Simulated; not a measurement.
# CaO₂H₂ (P-3m1) under strain

A 5-atom cell of CaO₂H₂ (P-3m1) from a materials database, relaxed with r2SCAN+rVV10. It is trigonal, P-3m1 (No. 164); a = 3.568 Å, c = 4.763 Å in the conventional setting, 10.50 Å³ an atom. Ca is surrounded by 6 O at 2.36 Å; H is surrounded by 1 O at 0.96 Å; O is surrounded by 1 H at 0.96 Å and 3 Ca at 2.36 Å.

The axes x, y and z are those of this cell:
```
CELL_PARAMETERS angstrom
3.08336 -1.78381 0.19812
3.08336 1.78381 0.19812
-0.30662 0.00000 4.75307
ATOMIC_POSITIONS crystal
Ca 0.91078 0.08922 0.00000
H 0.24407 0.42251 0.55747
H 0.57749 0.75593 0.44253
O 0.24405 0.42249 0.75977
O 0.57751 0.75595 0.24023
```

Unstrained: PBE gives a direct gap of 4.400 eV at Γ. The r2SCAN gap is direct at Γ: 5.003 eV. HSE06 gives a direct gap of 6.132 eV at Γ. Meshes: PBE 12×12×6, r2SCAN 12×12×6, HSE06 6×6×4. Strains are changes of length per length, and xy shears are angles. After each strain the atoms were relaxed again with r2SCAN+rVV10 within the symmetry that the strain leaves, so tilts or polar shifts that break it weren't tested; points keep the names that they have in the unstrained zone. (Simulation; spin polarisation is off.)

Changes of the least gap in eV (an overlap counts as a negative gap):

| strain | volume change (%) | space group | PBE | r2SCAN | HSE06 |
| --- | --- | --- | --- | --- | --- |
| uniaxial -2.47 % along y | -2.5 | C2/m | +0.084 | +0.095 | +0.096 |
| uniaxial -1.33 % along x | -1.3 | C2/m | +0.046 | +0.052 | +0.052 |
| xy shear, engineering strain (angle) +0.32 % | 0.0 | P-1 | -0.004 | -0.004 | -0.004 |

Uniaxial -2.47 % along y, other directions held. HSE06: the gap goes from 6.132 to 6.228 eV (+0.096 eV). Stress change with PBE, compression positive: xx +1.02, yy +2.93, zz +0.60, xz +0.06 GPa.

Uniaxial -1.33 % along x, other directions held. HSE06: the gap goes from 6.132 to 6.184 eV (+0.052 eV). Stress change with PBE, compression positive: xx +1.53, yy +0.56, zz +0.31, xz +0.04 GPa.

Xy shear, engineering strain (angle) +0.32 %. HSE06: the gap goes from 6.132 to 6.128 eV (-0.004 eV). Stress change with PBE, compression positive: xx 0.00, yy 0.00, zz 0.00, xy -0.12 GPa.

The meshes of the hybrids are coarse, so their gaps aren't converged to the digits shown.

Wall times with 5 atoms in the input: PBE single point (4 runs), 4 to 7.3 s each; r2SCAN single point (4 runs), 9.1 to 17 s each; HSE06 single point (4 runs), 47 to 66 s each. They ran on 4 threads of Arm Neoverse V1. Launch command: `dft run input.yaml --threads 4 --pin off --max-ram 4608MiB --backend cpu --events-out ev --progress --plain --runs-dir out`. This isn't a like-for-like benchmark. The hosts were shared with other jobs. The program was a development build.
